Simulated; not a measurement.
Theory: DFT PBE, scalar-relativistic, plane waves, PAW. Settings: cutoff 420 eV, Γ-centred meshes no coarser than 0.19 Å⁻¹ for metals and 0.3 Å⁻¹ for insulators (2π included), Gaussian smearing.

Temperature and zero-point effects are left out. Larger cells and other orderings weren't all tried, so the list isn't exhaustive. The k mesh leaves about 4 meV/atom of noise in metals. No run is spin-polarised.

8 distinct structures were compared, and only named types are asked about.

(1) Which is lower for SiNi, the AuCd (B19) or the FeSi (B20) structure, and by how much?

(2) Which is lower for SiNi, the MnP (Ni on Mn sites) or the FeSi (B20) structure, and by how much?

(3) Which is lower for SiNi, the MnP (Ni on Mn sites) or the AuCd (B19) structure, and by how much?

Answers

(1) The FeSi (B20) structure, by 94 meV/atom. It takes 11.5 Å³/atom against 11.5.

(2) The MnP (Ni on Mn sites) structure, by 102 meV/atom. It takes 12.2 Å³/atom against 11.5.

(3) The MnP (Ni on Mn sites) structure, by 196 meV/atom. It takes 12.2 Å³/atom against 11.5.

Timing: 13 of the runs behind this (PBE cell relaxation) needed 8.6 s to 4 min of wall time each (median 56 s), on 1 to 4 threads of various Arm Neoverse and Intel Xeon processors. The hosts were shared, so the times are rough. The program was a development build.
